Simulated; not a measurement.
## YSi2Os2, a database entry at a rescaled volume

```
CELL_PARAMETERS angstrom
0.00000 4.18213 0.00000
4.18213 0.00000 0.00000
2.09106 2.09106 -4.90015
ATOMIC_POSITIONS crystal
Y 0.00000 0.00000 0.00000
Os 0.75000 0.25000 0.50000
Os 0.25000 0.75000 0.50000
Si 0.37500 0.37500 0.25000
Si 0.62500 0.62500 0.75000
```

Method: PBE, no spin polarisation; PAW, plane waves to 420 eV, 9×9×9 Γ-centred mesh, fermi-dirac occupations (width 0.1 eV), atoms fixed.

Charges: Bader charges in e: Y +1.72, Si +0.38, Os -1.24. In the mean Y gives up most and Os takes most.
Formation energy: -0.70 eV an atom against the elements' usual phases (free molecules for gases, crystals otherwise, with no correction for O₂ or N₂), so it is bound against them; other compounds may still compete. Relaxing would lower it.
Forces: The largest is on Si4 (and as large on other atoms): 0.56 eV/Å, components (0.00, 0.00, -0.56). It makes 60° with the line to a nearest neighbour, Os2 at 2.42 Å.
Electronic structure: It is a metal, with about 3.4 states/eV a cell as the mean within 0.25 eV of the Fermi level, mostly Os d (58 %) and Y d (21 %).
Stress: The pressure is -3.7 GPa (compression positive), so with the atoms held at these fractions the cell would first shrink.

Origin: a database entry at a rescaled volume.

Run time: the run behind this (5 atoms in its input) took 44 s (wall time) on one thread (processor not recorded). The program was a development build.
